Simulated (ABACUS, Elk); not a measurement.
## Fitting the BP86 energy curve of LiF

Symmetry: Fm-3m, No. 225, cubic system. Conventional cell: a = 4.028 Å, b = 4.028 Å, c = 4.028 Å, α = 90.00°, β = 90.00°, γ = 90.00°. F (site symmetry m-3m) has 6 Li at 2.01 Å as nearest neighbours. Around Li (site symmetry m-3m) lie 6 F at 2.01 Å.

The cell was scaled at fixed shape and fractions and run with Elk, all-electron APW+lo, large basis; BP86, k mesh 9 × 9 × 9 on the cell of 2 atoms, fermi-dirac occupations of 0.05 eV, no spin polarisation, no spin-orbit coupling. Energies are those that the program minimises, any entropy of the smearing included.

```tsv
V (Å³/atom)	energy over the lowest row (meV/atom)
7.6790	15.713
7.8424	9.194
8.0058	4.533
8.1692	?
8.3326	0.088
8.4959	0.000
8.6593	1.152
```

Task: Fit the third-order Birch-Murnaghan form, give V0, B0 and B′, and predict the energy left open.

Result: With y = (V0/V)^(2/3), E = E0 + (9 V0 B0/16) [(y - 1)³ B′ + (y - 1)² (6 - 4y)]. Least squares through the rows shown give V0 = 8.4248 Å³/atom, E0 = -0.122 meV, B0 = 65.58 GPa (1 eV/Å³ = 160.218 GPa) and B′ = 4.14, with a largest miss of 0.002 meV. At V = 8.1692 the form with these constants gives 1.551 meV; the run gave 1.550 meV an atom. Other set-ups at this level, from all their volumes (Å³/atom, GPa): ABACUS, GBRV ultrasoft 1.5 PBE, plane waves (made for PBE): V0 8.444, B0 63.01. Measured volume: 8.158 Å³/atom at 298.15 K (a printed reference work), so the fit lies +3.3 % from it. The runs are for a static lattice.

Wall-clock times with 2 atoms in the input: BP86 equation of state in Elk, 2.4 min on 4 threads of Intel Xeon Platinum 8375C (Ice Lake). The hosts were shared with other jobs.
